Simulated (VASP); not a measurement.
# ZrSiO4 (Zircon) (I4_1/amd) in VASP: reference runs

How does ZrSiO4 (Zircon) come out in PBE? The cell is run as given and disturbed.

Program: VASP 6.6.1. These are calculated values, not measurements. Logs are shortened: lines on timing, memory, paths and dates and some standing lists are left out, and cuts for length are marked.

### Step 1. The structure

Symmetry: I4_1/amd, No. 141, tetragonal system. Conventional cell: a = 6.607 Å, b = 6.607 Å, c = 5.982 Å, α = 90.00°, β = 90.00°, γ = 90.00°. Around Zr (site symmetry -4m2) lie 8 O at 2.13 to 2.27 Å. Si (site symmetry -4m2) has 4 O at 1.62 Å as nearest neighbours. O (site symmetry m) is surrounded by 1 Si at 1.62 Å.

### Step 2. Single point, PBE

INCAR reads:

```
PREC     = Accurate       # precision mode
ENCUT    = 520            # plane-wave cutoff, eV
EDIFF    = 1E-7           # SCF threshold, eV
ISMEAR   = -1             # smearing method
SIGMA    = 0.05           # smearing width, eV
LREAL    = False          # projectors in reciprocal space
LASPH    = True           # aspherical terms in the spheres
NELM     = 80             # most SCF steps
ALGO     = Normal         # electronic algorithm
ISIF     = 2              # what is computed and relaxed
LWAVE    = False          # write WAVECAR
LCHARG   = True           # write CHGCAR
GGA      = PE             # functional
LELF     = True           # ELF
LVHAR    = True         
NBANDS   = 52             # bands
```

KPOINTS reads:

```
regular mesh
0
Gamma
  6 6 6
```

POSCAR reads:

```
ZrSiO4
1.0
   -3.3035000000      3.3035000000      2.9910000000
    3.3035000000     -3.3035000000      2.9910000000
    3.3035000000      3.3035000000     -2.9910000000
Zr Si O
2 2 8
Direct
    0.0000000000      0.0000000000      0.0000000000
    0.7500000000      0.2500000000      0.5000000000
    0.5000000000      0.5000000000      0.0000000000
    0.2500000000      0.7500000000      0.5000000000
    0.6797000000      0.4958000000      0.8161000000
    0.2458000000      0.9297000000      0.3161000000
    0.6797000000      0.8636000000      0.1839000000
    0.6136000000      0.9297000000      0.6839000000
    0.0703000000      0.3864000000      0.3161000000
    0.5042000000      0.3203000000      0.1839000000
    0.0703000000      0.7542000000      0.6839000000
    0.1364000000      0.3203000000      0.8161000000
```

Potentials or basis: VASP PAW PBE potentials, release 64 (Zr_sv, Si, O).

Run with:

```bash
$ cat potpaw_PBE.64/Zr_sv/POTCAR potpaw_PBE.64/Si/POTCAR potpaw_PBE.64/O/POTCAR > POTCAR
$ mpirun -np 1 vasp_std > vasp.out
```

OUTCAR:

```text
PREC = Accurate
   ENCUT = 520
   EDIFF = 1E-7
   ISMEAR = -1
   LREAL = False
   LASPH = True
   NELM = 80
   ISIF = 2
   GGA = PE

 ion  position               nearest neighbor table
   1  0.000  0.000  0.000-   8 2.13   9 2.13   6 2.13  11 2.13  10 2.27   5 2.27  12 2.27   7 2.27
                             3 2.99   3 2.99   2 3.63   2 3.63   2 3.63   2 3.63
   2  0.750  0.250  0.500-   7 2.13  12 2.13  10 2.13   5 2.13  11 2.27   6 2.27   9 2.27   8 2.27
                             4 2.99   4 2.99   1 3.63   1 3.63   1 3.63   1 3.63
   3  0.500  0.500  0.000-   5 1.62  10 1.62   7 1.62  12 1.62   1 2.99   1 2.99
   4  0.250  0.750  0.500-   6 1.62  11 1.62   9 1.62   8 1.62   2 2.99   2 2.99
   5  0.680  0.496  0.816-   3 1.62   2 2.13   1 2.27
   6  0.246  0.930  0.316-   4 1.62   1 2.13   2 2.27
   7  0.680  0.864  0.184-   3 1.62   2 2.13   1 2.27
   8  0.614  0.930  0.684-   4 1.62   1 2.13   2 2.27
   9  0.070  0.386  0.316-   4 1.62   1 2.13   2 2.27
  10  0.504  0.320  0.184-   3 1.62   2 2.13   1 2.27
  11  0.070  0.754  0.684-   4 1.62   1 2.13   2 2.27
  12  0.136  0.320  0.816-   3 1.62   2 2.13   1 2.27

  LATTYP: Found a body centered tetragonal cell.
 ALAT       =     6.6070000000
 C/A-ratio  =     0.9054033601

  Lattice vectors:

 A1 = (  -3.3035000000,   3.3035000000,   2.9910000000)
 A2 = (   3.3035000000,  -3.3035000000,   2.9910000000)
 A3 = (   3.3035000000,   3.3035000000,  -2.9910000000)

Analysis of symmetry for initial positions (statically):
=====================================================================
 Subroutine PRICEL returns:
 Original cell was already a primitive cell.

 Routine SETGRP: Setting up the symmetry group for a
 body centered tetragonal supercell.

 Subroutine GETGRP returns: Found 16 space group operations
 (whereof  8 operations were pure point group operations)
 out of a pool of 16 trial point group operations.

The static configuration has the point symmetry D_2d.
 The point group associated with its full space group is D_4h.

Analysis of symmetry for dynamics (positions and initial velocities):
=====================================================================
 Subroutine PRICEL returns:
 Original cell was already a primitive cell.

 Routine SETGRP: Setting up the symmetry group for a
 body centered tetragonal supercell.

 Subroutine GETGRP returns: Found 16 space group operations
 (whereof  8 operations were pure point group operations)
 out of a pool of 16 trial point group operations.

The dynamic configuration has the point symmetry D_2d.
 The point group associated with its full space group is D_4h.

 Subroutine INISYM returns: Found 16 space group operations
 (whereof  8 operations are pure point group operations),
 and found     1 'primitive' translations

----------------------------------------------------------------------------------------

                                     Primitive cell

  volume of cell :     130.5645

  direct lattice vectors                    reciprocal lattice vectors
    -3.303500000  3.303500000  2.991000000     0.000000000  0.151354624  0.167168171
     3.303500000 -3.303500000  2.991000000     0.151354624  0.000000000  0.167168171
     3.303500000  3.303500000 -2.991000000     0.151354624  0.151354624  0.000000000

  length of vectors
     5.547279108  5.547279108  5.547279108     0.225507028  0.225507028  0.214047762

  position of ions in fractional coordinates (direct lattice)
     0.000000000  0.000000000  0.000000000
     0.750000000  0.250000000  0.500000000
     0.500000000  0.500000000  0.000000000
     0.250000000  0.750000000  0.500000000
     0.679700000  0.495800000  0.816100000
     0.245800000  0.929700000  0.316100000
     0.679700000  0.863600000  0.183900000
     0.613600000  0.929700000  0.683900000
     0.070300000  0.386400000  0.316100000
     0.504200000  0.320300000  0.183900000
     0.070300000  0.754200000  0.683900000
     0.136400000  0.320300000  0.816100000

  ion indices of the primitive-cell ions
   primitive index   ion index
                 1           1
                 2           2
                 3           3
                 4           4
                 5           5
                 6           6
                 7           7
                 8           8
                 9           9
                10          10
                11          11
                12          12

----------------------------------------------------------------------------------------

 KPOINTS: regular mesh

Automatic generation of k-mesh.
 Grid dimensions read from file:
 generate k-points for:    6    6    6

 Generating k-lattice:

  Cartesian coordinates                     Fractional coordinates (reciprocal lattice)
     0.000000000  0.025225771  0.027861362     0.166666667  0.000000000 -0.000000000
     0.025225771  0.000000000  0.027861362     0.000000000  0.166666667 -0.000000000
     0.025225771  0.025225771  0.000000000     0.000000000  0.000000000  0.166666667

  Length of vectors
     0.037584505  0.037584505  0.035674627

  Shift w.r.t. Gamma in fractional coordinates (k-lattice)
     0.000000000  0.000000000  0.000000000

 Subroutine IBZKPT returns following result:
 ===========================================

 Found     30 irreducible k-points:

 Following reciprocal coordinates:
            Coordinates               Weight
  0.000000  0.000000  0.000000      1.000000
  0.166667  0.000000  0.000000      8.000000
  0.333333  0.000000  0.000000      8.000000
  0.500000  0.000000  0.000000      4.000000
  0.166667  0.166667  0.000000      8.000000
  0.333333  0.166667 -0.000000     16.000000
[... 16 lines left out ...]
 -0.333333 -0.333333  0.166667      8.000000
 -0.166667 -0.333333  0.166667      8.000000
 [... further k-points ...]
   k-points           NKPTS =     30   k-points in BZ     NKDIM =     30   number of bands    NBANDS=     52
   number of dos      NEDOS =    301   number of ions     NIONS =     12
   total plane-waves  NPLWV =  74088
   dimension x,y,z NGX =    42 NGY =   42 NGZ =   42
   dimension x,y,z NGXF=    84 NGYF=   84 NGZF=   84
   ions per type =               2   2   8
   NGX,Y,Z   is equivalent  to a cutoff of  12.59, 12.59, 12.59 a.u.
   NGXF,Y,Z  is equivalent  to a cutoff of  25.17, 25.17, 25.17 a.u.
 SYSTEM =  unknown system
   PREC   = accura    normal or accurate (medium, high low for compatibility)
   ISTART =      0    job   : 0-new  1-cont  2-samecut
   ICHARG =      2    charge: 1-file 2-atom 10-const
   ISPIN  =      1    spin polarized calculation?
   LNONCOLLINEAR =      F non collinear calculations
   LSORBIT =      F    spin-orbit coupling
   LASPH  =      T    aspherical Exc in radial PAW
   ENCUT  =  520.0 eV  38.22 Ry    6.18 a.u.  10.31 10.31 10.31*2*pi/ulx,y,z
   NELM   =     80;   NELMIN=  2; NELMDL= -5     # of ELM steps
   EDIFF  = 0.1E-06   stopping-criterion for ELM
   LREAL  =      F    real-space projection
   EDIFFG = 0.1E-05   stopping-criterion for IOM
   NSW    =      0    number of steps for IOM
   IBRION =     -1    ionic relax: 0-MD 1-quasi-New 2-CG
   NFREE  =      0    steps in history (QN), initial steepest desc. (CG)
   ISIF   =      2    stress and relaxation
   ISYM   =      2    0-nonsym 1-usesym 2-fastsym
   POTIM  = 0.5000    time-step for ionic-motion
   TEBEG  =    0.0;   TEEND  =   0.0 temperature during run
   PSTRESS=    0.0 pullay stress
   NELECT =      80.0000    total number of electrons
   NUPDOWN=      -1.0000    fix difference up-down
   EMIN   =  10.00;   EMAX   =-10.00  energy-range for DOS
   EFERMI =   0.00;   METHOD = LEGACY
   ISMEAR =    -1;   SIGMA  =   0.05  broadening in eV -4-tet -1-fermi 0-gaus
   EFERMI_NEDOS =   21; number of points for ismear=-14 and -15
   IALGO  =     38    algorithm
   IMIX   =      4    mixing-type and parameters
     AMIX     =   0.40;   BMIX     =  1.00
     AMIX_MAG =   1.60;   BMIX_MAG =  1.00
  volume/ion in A,a.u.               =      10.88        73.42
  Fermi-wavevector in a.u.,A,eV,Ry     =   1.390475  2.627617 26.305782  1.933420
  Thomas-Fermi vector in A             =   2.514406
   LORBIT       =      0    0 simple, 1 ext, 2 COOP (PROOUT), +10 PAW based schemes
   GGA     = PE    functional components
   LHFCALC =     F    Hartree Fock is set to
   AEXX    =    0.0000 exact exchange contribution
   IVDW    =     0    specifies the selected vdW correction
   LEPSILON=     F    determine dielectric tensor
   LRPA    =     F    only Hartree local field effects (RPA)
 non-spin polarized calculation
  energy-cutoff  :      520.00
  volume of cell :      130.56
 maximum number of plane-waves:      3555
 NGX is ok and might be reduce to    42
   NGX = 21   NGY = 21   NGZ = 21

 number of electron      80.0000008 magnetization

 Free energy of the ion-electron system (eV)
  ---------------------------------------------------
  ext. energy  EPLUGINS =         0.00000000
  ---------------------------------------------------
  free energy    TOTEN  =      -105.11920391 eV

  energy without entropy =     -105.11920391  energy(sigma->0) =     -105.11920391

 E-fermi :   5.9569     XC(G=0): -11.0243

 val. band max:        4.7763723143   @ k =   0.0000   0.0000   0.0000
 cond. band min:       9.5148470166   @ k =   0.3333   0.1667   0.1667
 fundamental gap:      4.7384747023
 Fermi energy:         5.9568724674

 k-point     1 :       0.0000    0.0000    0.0000
  band No.  band energies     occupation
      1     -42.8077      2.00000
      2     -42.7792      2.00000
      3     -21.0884      2.00000
      4     -21.0884      2.00000
      5     -20.9705      2.00000
      6     -20.9230      2.00000
[... 44 lines left out ...]
     51      13.1574      0.00000
     52      14.3530      0.00000
[... 1263 lines left out ...]
     51      13.2507      0.00000
     52      14.3733      0.00000

 [... further k-points ...]
[... 5 lines left out ...]
  --------------------------------------------------------------------------------------
  -------------------------------------------------------------------------------------
  Total        5.5281866      5.5281866      6.1132795      0.0000000      0.0000000      0.0000000
  in kB       67.8372530     67.8372530     75.0170196      0.0000000      0.0000000      0.0000000
  external PRESSURE =      70.2305086 kB  Pullay stress =       0.0000000 kB

 VOLUME and BASIS-vectors are now :
 -----------------------------------------------------------------------------
  energy-cutoff  :      520.00
  volume of cell :      130.56
      direct lattice vectors                 reciprocal lattice vectors
    -3.303500000  3.303500000  2.991000000     0.000000000  0.151354624  0.167168171
     3.303500000 -3.303500000  2.991000000     0.151354624  0.000000000  0.167168171
     3.303500000  3.303500000 -2.991000000     0.151354624  0.151354624  0.000000000

 POSITION                                       TOTAL-FORCE (eV/Angst)
 -----------------------------------------------------------------------------------
      0.00000      0.00000      0.00000         0.000000      0.000000      0.000000
     -0.00000      3.30350      1.49550         0.000000      0.000000      0.000000
      0.00000      0.00000      2.99100         0.000000      0.000000      0.000000
      3.30350     -0.00000      1.49550         0.000000      0.000000      0.000000
      2.08847      3.30350      1.07497        -0.318554      0.000000      0.190313
      3.30350     -1.21503      2.57047         0.000000     -0.318554      0.190313
      1.21503     -0.00000      4.06597         0.318554      0.000000      0.190313
      3.30350      1.21503      2.57047         0.000000      0.318554      0.190313
      2.08847      0.00000      0.42053        -0.318554     -0.000000     -0.190313
      0.00000      1.21503      1.91603         0.000000      0.318554     -0.190313
      4.51853      0.00000      0.42053         0.318554      0.000000     -0.190313
      3.30350      2.08847     -1.07497        -0.000000     -0.318554     -0.190313
 -----------------------------------------------------------------------------------
    total drift:                                0.000000      0.000000     -0.000000

  FREE ENERGIE OF THE ION-ELECTRON SYSTEM (eV)
  ---------------------------------------------------
  free  energy   TOTEN  =      -105.1192039117 eV

  energy  without entropy=     -105.1192039117  energy(sigma->0) =     -105.11920391
```

Run time: 5.1 min. Hardware: 1 thread of Intel Xeon Platinum 8375C at 2.90GHz (Ice Lake), shared host; peak memory 0.34 GiB.

What came out:

- Free energy: -105.1192 eV
- Pressure: 7.0 GPa
- Largest force: 0.371 eV/Å
- Band gap on the k mesh: 4.74 eV, indirect (least direct gap 4.97 eV)

Forces in eV/Å, atoms in the order of the input:
```
Zr   0.000  0.000  0.000
Zr   0.000  0.000  0.000
Si   0.000  0.000  0.000
Si   0.000  0.000  0.000
O   -0.319  0.000  0.190
O    0.000 -0.319  0.190
O    0.319  0.000  0.190
O    0.000  0.319  0.190
O   -0.319  0.000 -0.190
O    0.000  0.319 -0.190
O    0.319  0.000 -0.190
O    0.000 -0.319 -0.190
```

A k mesh can miss the band edges. A hybrid or GW would open this gap; PBE tends to underestimate it.

### Step 3. Single point, PBE (atoms moved at random, drawn with an rms of 0.05 Å)

INCAR reads:

```
ALGO = Normal
EDIFF = 1E-7
ENCUT = 520
GGA = PE
ISIF = 2
ISMEAR = -1
LASPH = T
LCHARG = F
LREAL = F
LWAVE = F
NBANDS = 52
NELM = 60
PREC = Accurate
SIGMA = 0.05
```

KPOINTS reads:

```
k-points
0
Gamma
  6 6 6
```

POSCAR reads:

```
ZrSiO4
1.0
   -3.3035000000      3.3035000000      2.9910000000
    3.3035000000     -3.3035000000      2.9910000000
    3.3035000000      3.3035000000     -2.9910000000
Zr Si O
2 2 8
Direct
   -0.0043350000     -0.0054710000     -0.0051360000
    0.7365340000      0.2457940000      0.4979030000
    0.4939430000      0.4950700000      0.0008520000
    0.2448250000      0.7485000000      0.5057020000
    0.6840790000      0.4956770000      0.8170620000
    0.2470650000      0.9354880000      0.3193990000
    0.6797340000      0.8643690000      0.1844980000
    0.6316680000      0.9356840000      0.7000570000
    0.0750980000      0.3899110000      0.3249850000
    0.5085060000      0.3242490000      0.1921320000
    0.0608900000      0.7516320000      0.6930440000
    0.1452920000      0.3300620000      0.8298920000
```

Potentials or basis: VASP PAW PBE potentials, release 64 (Zr_sv, Si, O).

Run with:

```bash
$ cat potpaw_PBE.64/Zr_sv/POTCAR potpaw_PBE.64/Si/POTCAR potpaw_PBE.64/O/POTCAR > POTCAR
$ mpirun -np 1 vasp_std > vasp.out
```

Wall time 19 min (1 thread of Intel Xeon Platinum 8375C at 2.90GHz (Ice Lake), shared host); peak memory 0.66 GiB.

The run converged. Its results:

* Free energy: -104.7085 eV
* Pressure: 7.0 GPa
* Largest force: 3.389 eV/Å
* Band gap on the k mesh: 4.80 eV, indirect (least direct gap 5.08 eV)

Forces in eV/Å, atoms in the order of the input:
```
Zr   1.181  0.692  0.011
Zr  -0.523  0.964  0.616
Si  -0.014  1.344  2.481
Si   0.359  0.777  1.320
O    0.761  0.043 -1.026
O    0.111  1.210 -0.936
O   -0.022  0.130 -0.218
O    0.178 -3.003 -1.562
O   -0.266 -0.051 -0.335
O   -0.212  0.097 -0.104
O   -1.310  0.030  1.305
O   -0.245 -2.233 -1.553
```

Stress tensor (GPa, compression positive):
```
6.21 0.01 1.28
0.01 7.67 1.00
1.28 1.00 7.10
```

Levels at points of the mesh, in eV from the valence-band top:
| k point | band 36 | band 37 | band 38 | band 39 | band 40 | band 41 | band 42 | band 43 | band 44 | band 45 |
| --- | --- | --- | --- | --- | --- | --- | --- | --- | --- | --- |
| (0.00, 0.00, 0.00) | -0.61 | -0.58 | -0.54 | -0.49 | 0.00 | 5.08 | 5.38 | 5.48 | 5.57 | 6.11 |
| (0.50, 0.00, 0.00) | -1.15 | -0.91 | -0.84 | -0.25 | -0.16 | 5.03 | 5.24 | 5.78 | 5.97 | 6.32 |
| (0.50, 0.00, 0.50) | -1.16 | -0.95 | -0.81 | -0.29 | -0.19 | 4.99 | 5.35 | 5.81 | 5.94 | 6.21 |
| (0.00, 0.50, 0.50) | -1.13 | -0.92 | -0.88 | -0.30 | -0.15 | 5.05 | 5.22 | 5.91 | 6.03 | 6.10 |
| (0.00, 0.50, 0.00) | -1.19 | -0.90 | -0.79 | -0.25 | -0.15 | 5.05 | 5.26 | 5.82 | 5.95 | 6.23 |
| (0.50, 0.50, 0.00) | -0.97 | -0.91 | -0.80 | -0.68 | -0.56 | 4.83 | 4.98 | 5.72 | 5.78 | 5.94 |
| (0.00, 0.00, 0.50) | -0.98 | -0.95 | -0.88 | -0.66 | -0.54 | 4.83 | 4.98 | 5.72 | 5.79 | 5.93 |
| (0.50, 0.50, 0.50) | -1.30 | -1.10 | -1.05 | -0.80 | -0.73 | 5.55 | 5.73 | 5.76 | 5.83 | 5.97 |
